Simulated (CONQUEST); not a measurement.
**BN under changes of volume**

One of the cells (5.959 Å³/atom); the others are scaled copies at fixed shape and fractional positions:

```
N B
1.0
     2.56397    0.00000    0.00000
     0.00000    2.56397    0.00000
     0.00000    0.00000    3.62600
N B
2 2
Cartesian
  0.0000 1.2820 2.7195
  1.2820 0.0000 0.9065
  0.0000 0.0000 0.0000
  1.2820 1.2820 1.8130
```

The cell is a database's computed one.

| Property | Result |
| --- | --- |
| Program | CONQUEST 1.3 |
| Functional | PBE |
| Potentials or basis | PseudoDojo NC PBE, DZP, grid of 32 × 32 × 40 points |
| k mesh | 10 × 10 × 7 |
| Occupations | fermi-dirac, width 0.05 eV |
| Spin | no spin polarisation |

| volume (Å³/atom) | energy over the lowest point (meV/atom) | pressure (GPa) | gap on the mesh (eV) |
| --- | --- | --- | --- |
| 5.602 | 29.17 | 27.0 | 4.61 |
| 5.721 | 12.77 | 17.3 | 4.59 |
| 5.840 | ? | ? | ? |
| 5.959 | 0.00 | 0.6 | 4.53 |
| 6.198 | 8.78 | -12.6 | 4.48 |
| 6.317 | 20.40 | -18.5 | 4.46 |

Q: What does the run at 5.840 Å³/atom give?

A: Energy over the lowest point 3.30 meV/atom; pressure 8.5 GPa; gap on the mesh 4.56 eV.

Worked out: A Birch-Murnaghan fit of order 3 (a polynomial in V^(-2/3)) to the other rows has its minimum at 5.97 Å³/atom with B0 = V·E''(V) = 365 GPa and B' = 4.1. It gives 3.34 meV/atom at 5.840 Å³/atom, against the run's 3.30, and -dE/dV = 8.6 GPa, against 8.5. A straight line through the other rows of the gap, of slope -1.29 eV per unit of ln V, gives 4.56 eV, against the run's 4.56.

Energies are extrapolated to zero smearing.

Caveats: an odd mesh through Γ misses points on the zone boundary, where band edges often lie; the basis of atomic orbitals isn't converged, which shifts pressures, moduli and gaps; the run breaks the cell's symmetry a little.

Run times: 6 timed runs behind this (PBE equation of state) took 2.3 to 2.6 min of wall time each (median 2.3 min), on one thread of Intel Xeon Platinum 8488C (Sapphire Rapids). Launch command: `Conquest`. The hosts were shared with other jobs.
